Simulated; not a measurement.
Runs of the program on YbS. Symmetry: Fm-3m, No. 225, cubic system. The conventional cell has a = 5.677 Å, b = 5.677 Å, c = 5.677 Å, α = 90.00°, β = 90.00°, γ = 90.00°. Yb (site symmetry m-3m) is surrounded by 6 S at 2.84 Å. Around S (site symmetry m-3m) lie 6 Yb at 2.84 Å.

```tsv
level	potentials or basis	spin	k mesh	cutoff (eV)	pressure (GPa)	moment (μB)
PBEsol	all-electron LAPW, relativistic spinors	non-collinear, ferromagnetic start, SOC	6 × 6 × 6	229	-7.2	0.00
PBEsol	all-electron LAPW, scalar-relativistic	collinear, ferromagnetic start	8 × 8 × 8	230	-6.3	0.00
LDA	all-electron LAPW, scalar-relativistic	collinear, ferromagnetic start	8 × 8 × 8	230	(a)	0.00
r2SCAN	all-electron LAPW, scalar-relativistic	collinear, ferromagnetic start	8 × 8 × 8	229	-3.7	0.00
PBEsol	all-electron LAPW, scalar-relativistic	collinear, ferromagnetic start	6 × 6 × 6	230	-6.3	0.00
```

Alike in all rows: task band structure; cell as given; smearing fermi-dirac 0.05 eV; basis error allowed 0.001 eV/atom.

Task: Estimate the missing entries.

Result: (a) -8.7.

Caveats: an open f shell can end in a state above the lowest; the starting moments weren't kept; the k mesh is thin for a metal, which can move the energy by tens of meV per atom (some runs); the magnetic state may not be the lowest (some runs).

Wall time of the runs with 2 atoms in the input: PBEsol band structure (2 runs), 21 to 33 s each; LDA band structure, 30 s; r2SCAN band structure, 43 s; PBEsol band structure with spin-orbit coupling, 3.1 min. They ran on 2 threads of Arm Neoverse V1. The times give a sense of scale, and aren't a controlled comparison. The hosts were shared with other jobs. The program was a development build.
